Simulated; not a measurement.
**CsO2: the effect of screening**

CsO2:

```
CELL_PARAMETERS angstrom
-2.23850 2.23850 3.67500
2.23850 -2.23850 3.67500
2.23850 2.23850 -3.67500
ATOMIC_POSITIONS crystal
Cs 0.00000 0.00000 0.00000
O 0.58110 0.58110 0.00000
O 0.41890 0.41890 0.00000
```

Alike in all runs:

* Program: an electronic-structure code
* Task: single point
* Functional: HSE06 form with a typed share of exact exchange
* Potentials or basis: built-in PAW
* Cutoff: 420 eV (not typed: the program's choice for these potentials)
* k mesh: 4 × 4 × 4
* Occupations: fermi-dirac, width 0.05 eV
* Spin: no spin polarisation
* Screening (1/Å): 0.6
* Share of exact exchange: 0.25

**Question.** One run gave: pressure 6.1 GPa; largest force 8.17 eV/Å. Which screening did it use?
A. 0.15
B. 0.2
C. 0.3
D. 0.6
E. 0.1

**Answer.** D.

```tsv
screening	pressure (GPa)	largest force (eV/Å)
0.1	5.7	7.96
0.15	5.8	7.97
0.2	5.8	7.98
0.3	5.9	8.01
0.4	6.0	8.06
0.6	6.1	8.17
```

Caveats: all runs use coarse meshes; an odd number of electrons without spin polarisation forces a metal; a magnetic or distorted state may lie lower; the PAW data sets come from PBE, with cores solved anew for the run's functional, which leaves a small shift of forces and pressure; the thresholds are loose for stress.

Time and hardware: 6 timed runs behind this (inputs of 3 atoms) took 23 to 26 s of wall time each (median 24 s), on 2 threads of Intel Xeon 6975P-C (Granite Rapids). Launch command: `dft run input.yaml --threads 2 --pin off --max-ram 5632MiB --backend cpu --events-out ev --progress --plain --runs-dir out`. The hosts were shared, so the times are rough. The program was a development build.
